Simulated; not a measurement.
The system is GdAg2.

```xyz
3
Lattice="-1.8715 1.8715 4.6760 1.8715 -1.8715 4.6760 1.8715 1.8715 -4.6760" Properties=species:S:1:pos:R:3 pbc="T T T"
Gd    0.0000    0.0000    0.0000
Ag    0.0000    0.0000    6.2939
Ag    0.0000    0.0000    3.0581
```

* Program: an electronic-structure code
* Task: single point
* Functional: PBE
* Potentials or basis: built-in PAW
* Cutoff: 420 eV (not typed: the program's choice for these potentials)
* k mesh: 10 × 10 × 10
* Occupations: fermi-dirac, width 0.05 eV
* Spin: collinear spin, ferromagnetic start
* Starting moments: [7.0, 0.0, 0.0] μB

On this cell: pressure 1.7 GPa; largest force 0.036 eV/Å; net moment 7.13 μB per cell; site moments Gd +6.98; Ag -0.00 μB; band gap on the k mesh none (metal or under the smearing width).

The same run follows on a disturbed copy (atoms moved at random, drawn with an rms of 0.05 Å):

```
Gd Ag
1.0
    -1.87150    1.87150    4.67600
     1.87150   -1.87150    4.67600
     1.87150    1.87150   -4.67600
Gd Ag
1 2
Direct
  0.98915 0.98407 0.97526
  0.67170 0.68094 0.00545
  0.32295 0.31774 0.98140
```

Question: What does the disturbed cell give?

Answer: The energy (extrapolated to zero smearing) moves by +4.3 meV/atom; pressure 1.9 GPa; largest force 0.262 eV/Å; net moment 7.13 μB per cell; site moments Gd +6.97; Ag -0.00 μB; band gap on the k mesh none (metal or under the smearing width).

Forces in eV/Å, atoms in the order of the input:
```
Gd   0.201  0.090  0.142
Ag  -0.242 -0.080 -0.061
Ag   0.042 -0.010 -0.082
```

Stress tensor (GPa, compression positive):
```
 1.85  0.07 -0.38
 0.07  1.92 -0.09
-0.38 -0.09  1.79
```

Caveats: spin-orbit coupling is left out, which moves the levels of the heavy elements; without U or exact exchange the f levels are misplaced, which can shift volumes.

Cost: of two timed runs behind this (PBE single point; inputs of 3 atoms), the shorter needed 19 s of wall time and the longer 3.8 min, on 2 threads of Arm Neoverse V2. Launch command: `dft run input.yaml --threads 2 --pin off --max-ram 5120MiB --backend cpu --events-out ev --progress --plain --runs-dir out`. The hosts were shared, and the program was a development build.
